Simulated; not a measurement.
## Ti2Co: do energies and stresses tell the same story?

Level of theory: DFT PBE, scalar-relativistic, plane waves, PAW.

Cutoff 420 eV; k points 10×10×10 on the computed 6-atom cell (Γ-centred); Gaussian smearing, width 0.10 eV; collinear spin from starting moments 0 0 0 0 1.41 1.41 μB.

Relaxed cell: Fd-3m, a = 7.112 Å, b = 7.112 Å, c = 7.112 Å, α = 90.00°, β = 90.00°, γ = 90.00°, 6 atoms in the primitive cell. Whether it is the stable form of this composition wasn't checked.

Energies at zero smearing and pressures from the stress tensor, at volumes with shape and atoms relaxed:
```tsv
V (Å³/atom)	E − E(first) (meV/atom)	P (GPa)
13.193	0.00	16.85
13.642	-39.41	11.57
14.092	-65.31	7.12
14.542	-79.72	3.30
14.992	-84.15	0.00
15.441	-79.95	-2.85
15.891	-68.32	-5.31
16.491	-43.00	-8.00
```

Check P = −dE/dV between neighbouring volumes, and get the bulk modulus from the pressures alone.

With 1 eV/Å³ = 160.2 GPa:
| middle V (Å³/atom) | −ΔE/ΔV (GPa) | mean P (GPa) |
| --- | --- | --- |
| 13.417 | 14.039 | 14.209 |
| 13.867 | 9.228 | 9.348 |
| 14.317 | 5.133 | 5.213 |
| 14.767 | 1.579 | 1.651 |
| 15.216 | -1.496 | -1.426 |
| 15.666 | -4.144 | -4.082 |
| 16.191 | -6.765 | -6.657 |

The two differ by 0.17 GPa at most. The mean of two end pressures misses the average over a step by about ΔV² P″/12, up to 0.07 GPa here; with that taken off 0.10 GPa remains. The stress is the derivative of the free energy, not of the energy at zero smearing, and with free energies 0.01 GPa remains. The largest site moment goes from 0.74 to 1.55 μB along the series, which bends P(V). Around V = 14.992 Å³/atom, the two neighbours give B = −V ΔP/ΔV = 14.992 × 6.15 / 0.899 = 102.6 GPa, against B0 = 102.1 GPa from the Birch–Murnaghan fit of the energies.

Only this magnetic start was tried.

Energies and stresses tell the same story: the pressure vanishes at the energy minimum, and both routes give nearly the same bulk modulus. The mean pressure lies above the energy slope in every interval, as expected for a convex P(V) curve. The remaining offset has the sign of an electronic entropy that grows on expansion, probably because the d bands narrow and the density of states at the Fermi level rises. The same narrowing favours exchange splitting over kinetic energy, which would explain the larger moment towards the expanded end.

This agreement shows internal consistency, not that the functional gives the right stiffness or magnetism. The cell is also not that of known Ti2Co, which shares the space group but has the much larger Ti2Ni-type cell. Six atoms in this symmetry make a cubic Laves arrangement with the roles reversed, the smaller Co occupying the site normally taken by the larger atom. The bulk modulus and moments therefore describe this hypothetical packing and shouldn't be carried over to the real compound.

Cost: 9 of the runs behind this (inputs of 6 atoms) took 26 to 83 s of wall time each (median 29 s), on one thread of Intel Xeon 6975P-C (Granite Rapids). Among them: PBE single point (7 runs), 26 to 30 s each; PBE cell relaxation, 83 s. Launch command: `dft run input.yaml --threads 1 --pin off --max-ram 2560MiB --backend cpu --events-out ev --progress --plain --runs-dir out`. Each time covers all that its run computed. The hosts were shared, and the program was a development build.
